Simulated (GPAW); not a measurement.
Here is a GPAW 26.7.0 calculation.

File run.py:

```python
from ase.dft.bandgap import bandgap
from ase.io import read, write
from ase.units import GPa
from gpaw import GPAW, PW

atoms = read('POSCAR')
atoms.set_initial_magnetic_moments([7.0, 0.0, 0.0])

calc = GPAW(mode=PW(800),
            xc='PBE',
            kpts={'size': (8, 8, 7), 'gamma': True},
            occupations={'name': 'methfessel-paxton', 'order': 0, 'width': 0.05},
            nbands=28,
            convergence={'density': 1e-05, 'energy': 1e-05},
            maxiter=150,
            txt='gpaw.txt')
atoms.calc = calc
energy = atoms.get_potential_energy()
forces = atoms.get_forces()
stress = atoms.get_stress()
calc.write('gs.gpw')
write('result.traj', atoms)
print(f'Energy: {energy:.6f} eV')
print('Forces (eV/A):')
print(forces.round(4))
print('Stress (GPa):', (stress / GPa).round(3))
print('Moments:', calc.get_magnetic_moments().round(3))
print('Fermi level:', round(calc.get_fermi_level(), 4), 'eV')
print(f'Gap: {bandgap(calc)[0]:.4f} eV, direct: {bandgap(calc, direct=True)[0]:.4f} eV')
```

File POSCAR:

```
GdSi2
1.0
    4.0593057695      0.0000000000      0.0000000000
   -2.0296528848      3.5154619181      0.0000000000
    0.0000000000      0.0000000000      4.0714962500
Gd Si
1 2
Direct
    0.0000000000      0.0000000000      0.0000000000
    0.3333333333      0.6666666667      0.5000000000
    0.6666666667      0.3333333333      0.5000000000
```

Potentials or basis: GPAW PAW data sets (gpaw-data 1.2.1), pw.

Command:

```sh
$ OMP_NUM_THREADS=1 python run.py
```

Estimate the site moments.

Gd +6.74; Si -0.06 μB.

Predict the band gap on the k mesh.

none (metal or under the smearing width).

Estimate the net moment.

6.60 μB per cell.

What does it give for the pressure?

0.7 GPa.

Stress tensor (GPa, compression positive):
```
 1.57  0.00  0.00
 0.00  1.57  0.00
 0.00  0.00 -1.15
```

Caveat: one-centre terms of the f shell are cut off; spin-orbit coupling is left out, which moves the levels of the heavy elements; without U or exact exchange the f levels are misplaced, which can shift volumes. The state reached can hang on the start; a lower one may exist.

Cost: the PBE single point behind this (3 atoms in its input) took 4.4 min of wall time on one thread of Arm Neoverse V1. The host was shared with other jobs.
